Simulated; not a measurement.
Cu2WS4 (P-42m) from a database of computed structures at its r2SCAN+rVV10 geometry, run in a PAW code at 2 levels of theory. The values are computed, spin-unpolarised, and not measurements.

The r2SCAN input:
```yaml
crystal:
  lattice:
    - [5.3849942881, 0.0, 0.0]
    - [0.0, 5.3849942881, 0.0]
    - [0.0, 0.0, 5.1814811928]
  atoms:
    - { symbol: Cu, position: [0.0, 0.5, 0.0] }
    - { symbol: Cu, position: [0.5, 0.0, 0.0] }
    - { symbol: W, position: [0.0, 0.0, 0.0] }
    - { symbol: S, position: [0.2394231734, 0.7605768266, 0.2488703853] }
    - { symbol: S, position: [0.7605768266, 0.7605768266, 0.7511296147] }
    - { symbol: S, position: [0.2394231734, 0.2394231734, 0.7511296147] }
    - { symbol: S, position: [0.7605768266, 0.2394231734, 0.2488703853] }
kpoints:
  mp_grid: { grid: [6, 6, 6] }
  band_path:
    path:
      - [0.0, 0.0, 0.0]
      - [0.0, 0.5, 0.0]
      - [0.5, 0.5, 0.0]
      - [0.0, 0.0, 0.5]
      - [0.0, 0.5, 0.5]
      - [0.5, 0.5, 0.5]
      - [0.0, 0.4, 0.0]
    npoints: 1
hamiltonian:
  xc: r2scan
scf:
  occupations: { method: fixed }
  n_extra_bands: 5
output:
  forces: true
  stress: true
  eigenvalues: true
```

Main results, then, where recorded, the levels near the gap in eV from the Fermi energy (columns number the bands from 0), one row a point of the path (Γ, X, M, Z, R, A, Γ–X (0.80)):
```
Crystal: 7 atoms, lattice volume = 150.253 Å³
Symmetry: 8 space group operations
Space group: P-42m (ITA 111)
```
```
Basis set: ecut = 500 eV, 3799 PW (Γ)
k-points: 40 of 216 (time reversal used)
SCF 1 converged in 9 iterations: F = -27286.832876 eV  dr2 = 8.85e-8
Free energy (F): -27286.832876 eV
Fermi energy:    6.603602 eV
--- Forces (eV/Å), atoms counted from 1 ---
  atom   1  Cu      0.00000      0.00000      0.00000
  atom   2  Cu      0.00000      0.00000      0.00000
  atom   3  W       0.00000      0.00000      0.00000
  atom   4  S     -0.02270      0.02270    -0.03773
  atom   5  S       0.02270      0.02270      0.03773
  atom   6  S     -0.02270    -0.02270      0.03773
  atom   7  S       0.02270    -0.02270    -0.03773
--- Stress (GPa, compression-positive) ---
        0.916249       0.000000       0.000000
        0.000000       0.916249       0.000000
        0.000000       0.000000       0.941071
  P = ⅓ Tr σ = 0.9245 GPa (9.245 kbar)
```
```tsv
band_33	band_34	band_35	band_36	band_37	band_38	band_39	band_40
-1.819	-1.423	-0.876	-0.876	-0.368	1.700	1.816	2.124
-1.920	-1.585	-1.276	-0.489	-0.475	1.471	2.178	2.610
-2.131	-1.769	-0.667	-0.667	-0.087	1.881	2.276	2.320
-1.869	-1.653	-1.048	-0.697	-0.697	1.677	2.282	2.370
-1.834	-1.614	-0.980	-0.889	-0.176	2.076	2.190	2.453
-2.185	-1.832	-0.057	0.000	0.000	2.281	2.341	3.280
-1.801	-1.604	-1.251	-0.607	-0.393	1.504	2.138	2.596
```

r2SCAN gives an indirect gap of 1.47 eV, from A to X; the least direct gap is 1.90 eV at Γ–X (0.80 of the way from Γ).

Q: In the first input these blocks are replaced (the band path and keys that only write files left aside):
```yaml
kpoints:
  mp_grid: { grid: [4, 4, 4] }
hamiltonian:
  xc: hse06
```
What comes out?

A:
```
Basis set: ecut = 420 eV, 2921 PW (Γ)
k-points: 18 of 64 (time reversal used)
SCF 1 stopped early in 5 iterations: F = -27246.560382 eV  dr2 = 4.29e-5
Exchange kernel: α = 0.2500, screened, ω = 0.2079 Å⁻¹, Wigner–Seitz truncation, v(0) = 1046.1244 eV·Å³, q-mesh 4×4×4
SCF 2 stopped early in 12 iterations: F = -27247.664940 eV  dr2 = 1.76e-6
hybrid outer 1: dexx = +4.207e-2 eV, tail = 1.56e-4 eV
SCF 3 converged in 6 iterations: F = -27247.664731 eV  dr2 = 1.80e-9
hybrid outer 2: dexx = +1.701e-6 eV, tail = 1.05e-7 eV, Δε = 4.41e-3 eV, ΔF = 1.38e-3 eV/Å
SCF 4 converged in 2 iterations: F = -27247.664731 eV  dr2 = 6.33e-10
hybrid outer 3: dexx = +2.874e-9 eV, tail = 1.41e-9 eV, Δε = 2.20e-4 eV, ΔF = 7.95e-5 eV/Å
Free energy (F): -27247.664731 eV
Fermi energy:    6.104674 eV
--- Forces (eV/Å), atoms counted from 1 ---
  atom   1  Cu      0.00000      0.00000      0.00000
  atom   2  Cu      0.00000      0.00000      0.00000
  atom   3  W       0.00000      0.00000      0.00000
  atom   4  S     -0.25400      0.25400    -0.13396
  atom   5  S       0.25400      0.25400      0.13396
  atom   6  S     -0.25400    -0.25400      0.13396
  atom   7  S       0.25400    -0.25400    -0.13396
--- Stress (GPa, compression-positive) ---
        1.456299       0.000000       0.000000
        0.000000       1.456299       0.000000
        0.000000       0.000000       1.188574
  P = ⅓ Tr σ = 1.3671 GPa (13.671 kbar)
```
```tsv
band_33	band_34	band_35	band_36	band_37	band_38	band_39	band_40
-1.930	-1.657	-1.088	-1.088	-0.502	2.420	2.541	2.798
-2.274	-1.915	-1.623	-0.539	-0.539	2.168	2.960	3.334
-2.433	-2.203	-0.783	-0.783	-0.117	2.627	3.004	3.062
-2.298	-1.915	-1.440	-0.847	-0.847	2.393	3.078	3.088
-2.258	-1.963	-1.161	-1.067	-0.170	2.846	2.894	3.239
-2.640	-2.225	-0.100	0.000	0.000	3.057	3.122	4.060
-2.117	-1.932	-1.585	-0.677	-0.452	2.203	2.915	3.290
```
With HSE06 the valence top lies at A and the conduction bottom at X, 2.17 eV higher; the smallest vertical gap, at Γ–X (0.80 of the way from Γ), is 2.65 eV. The mean pressure at these positions is +1.4 GPa, compression counted positive. (The program warns that its thresholds are loose for a hybrid's stress.)

The hybrids run on coarser meshes, which limits their stresses and small splittings of levels.

Totals of different functionals can't be compared.

No spin-orbit coupling is included; it can move band edges with weight on the heavy atoms by tenths of an eV.

Time and hardware: 5 timed runs behind this (inputs of 7 atoms) took 7 to 90 s of wall time each (median 14 s), on 4 threads of Intel Xeon 6975P-C (Granite Rapids). Of these: r2SCAN single point, 9.7 s; r2SCAN+rVV10 relaxation, 33 s; HSE06 single point, 90 s. Launch command: `dft run input.yaml --threads 4 --pin off --max-ram 5529MiB --backend cpu --events-out ev --progress --plain --runs-dir out`. This isn't a like-for-like benchmark. The hosts were shared, so the times are rough. The program was a development build.
